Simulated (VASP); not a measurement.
**TaSe2: relaxation of cell and atoms with PBE**

The system is TaSe2.

```
CELL_PARAMETERS angstrom
3.50013 0.00000 0.00000
-1.75007 3.03120 0.00000
0.00000 0.00000 6.98084
ATOMIC_POSITIONS crystal
Ta 0.00000 0.00000 0.00000
Se 0.66667 0.33333 0.76286
Se 0.33333 0.66667 0.23714
```

The cell is a database's computed one.

```
Program                : VASP 6.6.1
Task                   : relaxation of cell and atoms
Functional             : PBE
Potentials or basis    : VASP PAW PBE potentials, release 64 (Ta_pv, Se)
Cutoff                 : 600 eV
k mesh                 : 12 × 12 × 6
Occupations            : methfessel-paxton, width 0.1 eV
Spin                   : no spin polarisation
Further INCAR settings : ALGO = Normal; EDIFF = 1e-07; IBRION = 2; EDIFFG = -0.005; NSW = 90; ISIF = 3
```

```yaml
Energy_gained_by_relaxing: 0.0 meV/atom
Ionic_steps: 2
Pressure_after_relaxing: 0.0 GPa
Band_gap_on_the_k_mesh: none (metal or under the smearing width)
```

Final structure:
```
Ta Se
1.0
     3.49963    0.00000    0.00000
    -1.74981    3.03077    0.00000
     0.00000    0.00000    6.98255
Ta Se
1 2
Direct
  0.00000 0.00000 0.00000
  0.66667 0.33333 0.76285
  0.33333 0.66667 0.23715
```

Levels at points of the mesh, in eV from the Fermi level:
```tsv
k point	band 8	band 9	band 10	band 11	band 12	band 13	band 14	band 15
(0.00, 0.00, 0.00)	-3.11	-1.71	-0.13	-0.12	-0.12	0.17	0.17	3.82
(0.50, 0.00, 0.00)	-3.98	-3.25	-2.92	-1.57	-0.97	2.12	2.62	3.66
(0.00, 0.00, 0.50)	-3.10	-3.06	-0.16	-0.16	0.16	0.16	0.50	3.94
(0.50, 0.00, 0.50)	-3.99	-3.30	-2.36	-1.47	-1.18	2.12	2.62	4.08
```

It took 91 s on 1 thread of AMD EPYC 9R45 96-Core Processor (Zen 5) (shared host), peak memory 0.28 GiB.

Caveat: this functional lacks dispersion, which binds the layers, so the pressure and a relaxed spacing across them are unreliable. Spin-orbit coupling is left out, which matters for the levels of Ta.
